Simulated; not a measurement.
Runs of the program on NaFeO2. It takes space group R-3m (No. 166, trigonal). The conventional cell has a = 3.018 Å, b = 3.018 Å, c = 16.011 Å, α = 90.00°, β = 90.00°, γ = 120.00°. Fe (site symmetry -3m) has 6 O at 2.06 Å as nearest neighbours. Na (site symmetry -3m) has 6 O at 2.35 Å as nearest neighbours. O (site symmetry 3m) has 3 Fe at 2.06 Å and 3 Na at 2.35 Å as nearest neighbours. The cell is a database's computed one.

```csv
task,level,cell,k mesh,cutoff (eV),smearing,points for each segment of the path,atoms under strain,gap on the mesh (eV),pressure (GPa),moment (μB),largest force (eV/Å)
band structure,BLYP,as given,10 × 10 × 10,420,fermi-dirac 0.05 eV,14,-,none,(c),1.00,1.28
band structure,r2SCAN,as given,10 × 10 × 10,500,fermi-dirac 0.05 eV,14,-,0.87,0.3,(b),-
relaxation of cell and atoms,revPBE,relaxed,10 × 10 × 10,420,fermi-dirac 0.05 eV,-,-,-,0.0,4.98,-
single point,LDA,as given,10 × 10 × 10,420,gaussian 0.02 eV,-,-,none,-8.9,4.37,0.44
elastic constants,PBEsol,as given,7 × 7 × 7,420,fermi-dirac 0.05 eV,-,relaxed,none,-0.7,4.70,-
band structure,revPBE,as given,10 × 10 × 10,420,fermi-dirac 0.05 eV,14,-,none,9.2,4.92,0.26
single point,RPBE,as given,10 × 10 × 10,420,gaussian 0.05 eV,-,-,none,(a),4.97,0.32
```

Alike in all rows: potentials or basis built-in PAW; spin collinear, ferromagnetic start.

Task: Estimate the missing entries.

Result: (a) 10.6; (b) 5.00; (c) -9.4.

Caveats: a cell with one magnetic atom can't hold antiferromagnetic order, which such compounds often take; the PAW data sets come from PBE, with cores solved anew for the run's functional, which leaves a small shift of forces and pressure; semilocal functionals often make such compounds metallic where correlation or magnetic order opens a gap, which also shifts bond lengths (some runs); forces of over 1 eV/Å show positions far from the minimum, so gaps and moduli don't describe the material at rest (some runs); the magnetic or orbital state may not be the lowest (some runs); the plane-wave basis is chosen anew once the cell has moved, so the energies of steps on either side of that aren't comparable (some runs); the elastic tensor has a negative eigenvalue, so either the cell is unstable as it stands or the mesh is too thin (some runs).

A gap of «none» marks a metal or a gap under the smearing width.

Runs at the PBE level aren't shown here.

Wall-clock times with 4 atoms in the input: revPBE band structure, 5.5 s; RPBE single point, 6 s; LDA single point, 11 s; revPBE cell relaxation, 17 s; BLYP band structure, 23 s; r2SCAN band structure, 42 s; PBEsol elastic-constant run, 71 s. They ran on 2 threads of various AMD EPYC and Intel Xeon processors. Launch command: `dft run input.yaml --threads 2 --pin off --max-ram 5632MiB --backend cpu --events-out ev --progress --plain --runs-dir out`. Each time covers all that its run computed. The hosts were shared with other jobs. The program was a development build.
